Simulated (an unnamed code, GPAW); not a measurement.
## A script for Rb2SnCl6 (GLLB-SC)

These are simulated results from GPAW 26.7.0, not measurements. The cell began as a measured structure and was relaxed with r2SCAN in plane waves (unnamed code). All runs are without spin polarisation.

The symmetry is Fm-3m (No. 225, cubic); a = 10.187 Å in the conventional setting, 29.36 Å³ an atom. Around Rb lie 12 Cl at 3.60 Å; around Sn lie 6 Cl at 2.45 Å; around Cl lie 1 Sn at 2.45 Å and 4 Rb at 3.60 Å.

GLLB-SC is a model potential. Its fundamental gap is the Kohn-Sham gap plus a derivative discontinuity, which the script evaluates at the band edges among the listed k points. Its total energy isn't variational and serves nothing here.

run.py reads:

```python
import json
from ase import Atoms
from gpaw import GPAW, PW, FermiDirac

atoms = Atoms(['Rb', 'Rb', 'Sn', 'Cl', 'Cl', 'Cl', 'Cl', 'Cl', 'Cl'],
              cell=[[0.0, 5.09332547, 5.09332547], [5.09332547, 0.0, 5.09332547], [5.09332547, 5.09332547, 0.0]],
              scaled_positions=[[0.25, 0.25, 0.25], [0.75, 0.75, 0.75], [0.0, 0.0, 0.0], [0.759673095, 0.240326905, 0.240326905], [0.240326905, 0.759673095, 0.240326905], [0.240326905, 0.759673095, 0.759673095], [0.759673095, 0.240326905, 0.759673095], [0.240326905, 0.240326905, 0.759673095], [0.759673095, 0.759673095, 0.240326905]],
              pbc=True)
calc = GPAW(mode=PW(400), xc='GLLBSC', kpts={'size': (4, 4, 4), 'gamma': True},
            occupations=FermiDirac(0.02), maxiter=100, legacy_gpaw=True, txt='gpaw.txt')
atoms.calc = calc
res = {'energy': atoms.get_potential_energy(force_consistent=True)}
res['electrons'] = calc.get_number_of_electrons()
res['k'] = calc.get_ibz_k_points().tolist()
res['levels'] = [calc.get_eigenvalues(kpt=i).tolist() for i in range(len(res['k']))]
points = [[0.0, 0.0, 0.0], [0.5, 0.0, 0.5], [0.625, 0.25, 0.625], [0.375, 0.375, 0.75], [0.5, 0.5, 0.5], [0.5, 0.25, 0.75]]
bands = calc.fixed_density(kpts=points, symmetry='off', nbands=round(res['electrons']) // 2 + 6, convergence={'bands': -2}, txt='bands.txt')
res['points'] = [bands.get_eigenvalues(kpt=i).tolist() for i in range(len(points))]
homo, lumo = bands.get_homo_lumo()
potential = calc.hamiltonian.xc.response.calculate_discontinuity_potential(homo, lumo)
res['discontinuity'] = bands.hamiltonian.xc.response.calculate_discontinuity(potential)
json.dump(res, open('results.json', 'w'))
print('free energy (eV):', round(res['energy'], 5))
```

Command: `python run.py`.

The log gpaw.txt, trimmed of paths, versions and times, then the last line on the terminal. An iter line gives the energy in eV and the logarithms of the changes of orbitals (plane waves alone) and density (c: converged):

```
___ ___ ___ _ _ _
 |   |   |_  | | | |

 | | | | | . | | | |

 |__ |  _|___|_____|  26.7.0
 |___|_|

Input parameters:
  kpts: {gamma: True,
         size: (4, 4, 4)}
  maxiter: 100
  mode: {ecut: 400.0,
         name: pw}
  occupations: {fixmagmom: False,
                name: fermi-dirac,
                width: 0.02}
  xc: GLLBSC

System changes: positions, numbers, cell, pbc, initial_charges, initial_magmoms

Initialize ...

species:
  Rb:
    name:    Rubidium
    Z:       37.0
    valence: 9
    core:    28
    charge:  0.0  # [|e|]
    compensation charges:
      type: gauss
      rc: 0.38  # [Å]
      lmax: 2
    cutoffs:
      filter: 2.43  # [Å]
      core: 1.99  # [Å]
    projectors
    | kind |    occ | energy [eV] | rcut [Å] |

    |------|--------|-------------|----------|

    |   4s |  2.000 |     -31.799 |    1.376 |

    |   5s |  1.000 |      -3.005 |    1.376 |

    |   4p |  6.000 |     -15.869 |    1.270 |

    |    p |        |      11.343 |    1.270 |

    |    d |        |       0.000 |    1.217 |

    Using partial waves for Rb as LCAO basis

  Sn:
    name:    Tin
    Z:       50.0
    valence: 14
    core:    36
    charge:  0.0  # [|e|]
    compensation charges:
      type: gauss
      rc: 0.38  # [Å]
      lmax: 2
    cutoffs:
      filter: 2.23  # [Å]
      core: 2.35  # [Å]
    projectors
    | kind |    occ | energy [eV] | rcut [Å] |

    |------|--------|-------------|----------|

    |   5s |  2.000 |     -11.581 |    1.201 |

    |   5p |  2.000 |      -5.035 |    1.270 |

    |   4d | 10.000 |     -27.256 |    1.185 |

    |    s |        |      15.630 |    1.201 |

    |    p |        |      22.176 |    1.270 |

    |    d |        |      -0.045 |    1.185 |

    Using partial waves for Sn as LCAO basis

  Cl:
    name:    Chlorine
    Z:       17.0
    valence: 7
    core:    10
    charge:  0.0  # [|e|]
    compensation charges:
      type: gauss
      rc: 0.25  # [Å]
      lmax: 2
    cutoffs:
      filter: 1.40  # [Å]
      core: 1.49  # [Å]
    projectors
    | kind |    occ | energy [eV] | rcut [Å] |

    |------|--------|-------------|----------|

    |   3s |  2.000 |     -24.525 |    0.794 |

    |   3p |  5.000 |     -12.463 |    0.794 |

    |    s |        |       2.686 |    0.794 |

    |    p |        |      14.748 |    0.794 |

    |    d |        |       0.000 |    0.794 |

    Using partial waves for Cl as LCAO basis

Reference energy: -405253.808734  # eV

Spin-paired calculation

Convergence criteria:
 Maximum [total energy] change in last 3 cyles: 0.0005 eV / valence electron
 Maximum integral of absolute [dens]ity change: 0.0001 electrons / valence electron
 Maximum integral of absolute [eigenst]ate change: 4e-08 eV^2 / valence electron
 Maximum number of scf [iter]ations: 100
 (Square brackets indicate name in SCF output, whereas a 'c' in
 the SCF output indicates the quantity has converged.)

Symmetries present (total): 48

  ( 1  0  0)  ( 1  0  0)  ( 1  0  0)  ( 1  0  0)  ( 1  0 -1)  ( 1  0 -1)
  ( 1  0 -1)  ( 1 -1  0)  ( 0  1  0)  ( 0  0  1)  ( 1  0  0)  ( 1 -1  0)
  ( 1 -1  0)  ( 1  0 -1)  ( 0  0  1)  ( 0  1  0)  ( 1 -1  0)  ( 1  0  0)

  ( 1  0 -1)  ( 1  0 -1)  ( 1 -1  0)  ( 1 -1  0)  ( 1 -1  0)  ( 1 -1  0)
[... 21 lines left out ...]
  ( 0  1 -1)  ( 0  1  0)  (-1  0  0)  (-1  0  1)  ( 0 -1  1)  ( 0  0  1)

  (-1  0  1)  (-1  0  1)  (-1  0  0)  (-1  0  0)  (-1  0  0)  (-1  0  0)
  (-1  1  0)  (-1  0  0)  ( 0  0 -1)  ( 0 -1  0)  (-1  1  0)  (-1  0  1)
  (-1  0  0)  (-1  1  0)  ( 0 -1  0)  ( 0  0 -1)  (-1  0  1)  (-1  1  0)

64 k-points: 4 x 4 x 4 Monkhorst-Pack grid + [1/8,1/8,1/8]
8 k-points in the irreducible part of the Brillouin zone
       k-points in crystal coordinates                weights
   0:     0.00000000    0.00000000    0.00000000          1/64
   1:     0.25000000    0.25000000    0.00000000          6/64
   2:     0.25000000    0.25000000    0.25000000          8/64
   3:     0.50000000    0.25000000   -0.25000000          6/64
   4:     0.50000000    0.25000000    0.25000000         12/64
   5:     0.50000000    0.50000000    0.00000000          3/64
   6:     0.50000000    0.50000000    0.25000000         24/64
   7:     0.50000000    0.50000000    0.50000000          4/64

Wave functions: Plane wave expansion
  Cutoff energy: 400.000 eV
  Number of coefficients (min, max): 4788, 4813
  Pulay-stress correction: 0.000000 eV/Ang^3 (de/decut=0.000000)
  Using FFTW library
  ScaLapack parameters: grid=1x1, blocksize=None
  Wavefunction extrapolation:
    Improved wavefunction reuse through dual PAW basis

Occupation numbers: Fermi-Dirac:
  width: 0.0200  # eV

Eigensolver
   Davidson(niter=2)

Densities:
  Coarse grid: 35*35*35 grid
  Fine grid: 70*70*70 grid
  Total Charge: 0.000000

Density mixing:
  Method: separate
  Backend: msr1
  Linear mixing parameter: 0.05
  old densities: 10
  Width of damping distribution: 1.1
  Damping of long wavelength oscillations: 20

Hamiltonian:
  XC and Coulomb potentials evaluated on a 70*70*70 grid
  Using the GLLBSC Exchange-Correlation functional
  External potential:
    NoExternalPotential

XC parameters: GLLBSC functional being used consists of
  -----------------------------------------------------------------------
  | Weight | Module     | Description                                   |

  -----------------------------------------------------------------------
  |  1.000 | SCREENING  | GGA_X_PBE_SOL with 2 nearest neighbor stencil |

  |  1.000 | RESPONSE   | eps=0.0500 eV                                 |

  |  1.000 | XC         | GGA_C_PBE_SOL with 2 nearest neighbor stencil |

  -----------------------------------------------------------------------

Total number of cores used: 1

Number of atoms: 9
Number of atomic orbitals: 43
Number of bands in calculation: 43
Number of valence electrons: 74
Bands to converge: occupied

... initialized

Initializing position-dependent things.

Density initialized from atomic densities
Creating initial wave functions:
  43 bands from LCAO basis set
Positions:
   0 Rb     2.546663    2.546663    2.546663    ( 0.0000,  0.0000,  0.0000)
   1 Rb     7.639988    7.639988    7.639988    ( 0.0000,  0.0000,  0.0000)
   2 Sn     0.000000    0.000000    0.000000    ( 0.0000,  0.0000,  0.0000)
   3 Cl     2.448126    5.093325    5.093325    ( 0.0000,  0.0000,  0.0000)
   4 Cl     5.093325    2.448126    5.093325    ( 0.0000,  0.0000,  0.0000)
   5 Cl     7.738525    5.093325    5.093325    ( 0.0000,  0.0000,  0.0000)
   6 Cl     5.093325    7.738525    5.093325    ( 0.0000,  0.0000,  0.0000)
   7 Cl     5.093325    5.093325    2.448126    ( 0.0000,  0.0000,  0.0000)
   8 Cl     5.093325    5.093325    7.738525    ( 0.0000,  0.0000,  0.0000)

Unit cell:
           periodic     x           y           z      points  spacing
  1. axis:    yes    0.000000    5.093325    5.093325    35     0.1680
  2. axis:    yes    5.093325    0.000000    5.093325    35     0.1680
  3. axis:    yes    5.093325    5.093325    0.000000    35     0.1680

  Lengths:   7.203050   7.203050   7.203050
  Angles:   60.000000  60.000000  60.000000

Effective grid spacing dv^(1/3) = 0.1833

iter:   1   -37.476607
iter:   2   -35.667467   -1.21  -1.24
iter:   3   -33.199314   -1.48  -1.25
iter:   4   -32.394824   -1.75  -1.46
iter:   5   -31.897646   -1.88  -1.46
iter:   6   -31.715570   -2.76  -1.80
iter:   7   -31.640228   -3.34  -2.27
iter:   8   -31.616704   -3.86  -2.18
iter:   9   -31.595271   -4.72  -2.95
iter:  10   -31.590918c  -5.13  -3.09
iter:  11   -31.590514c  -6.09  -3.77
iter:  12   -31.591816c  -6.80  -4.41c
iter:  13   -31.591722c  -7.23  -4.55c
iter:  14   -31.591615c  -7.61c -4.72c

Converged after 14 iterations.

Energy contributions relative to reference atoms: (reference = -405253.808734)

Kinetic:        +87.772222
Potential:      -79.479025
External:        +0.000000
XC:             -39.664488
Entropy (-ST):   -0.000000
Local:           -0.220323
SIC:             +0.000000
--------------------------
Free energy:    -31.591615
Extrapolated:   -31.591615

GLLBSC response reference energy: -1.79326 eV (from HOMO)

Showing only first 2 kpts
 Kpt  Band  Eigenvalues  Occupancy
  0    35     -1.79327    2.00000
  0    36     -1.79327    2.00000
  0    37      1.59353    0.00000
  0    38      5.34800    0.00000

  1    35     -2.05044    2.00000
  1    36     -1.79942    2.00000
  1    37      2.06296    0.00000
  1    38      6.00656    0.00000

Fermi level: -1.07119

Gap: 3.387 eV
Transition (v -> c):
  (s=0, k=0, n=36, [0.00, 0.00, 0.00]) -> (s=0, k=0, n=37, [0.00, 0.00, 0.00])
No difference between direct/indirect transitions

free energy (eV): -31.59162
```

The gap in the log is over the mesh alone; results.json adds the listed points. GLLB-SC gives a gap of 4.83 eV (3.387 eV Kohn-Sham over the listed points plus 1.444 eV discontinuity). On the same cell, plane-wave PBE (unnamed code, 4×4×4 k points and the special points) gives a gap of 2.58 eV and r2SCAN a gap of 3.05 eV; on shared hosts these took about 9.2 and 23 core-seconds on the 9-atom cell. Spin-orbit coupling, left out in all these runs, can cut or reorder the gap by tenths of an eV, up to about 1 eV with Pb or Bi.

The runs are scalar-relativistic, without spin-orbit coupling.
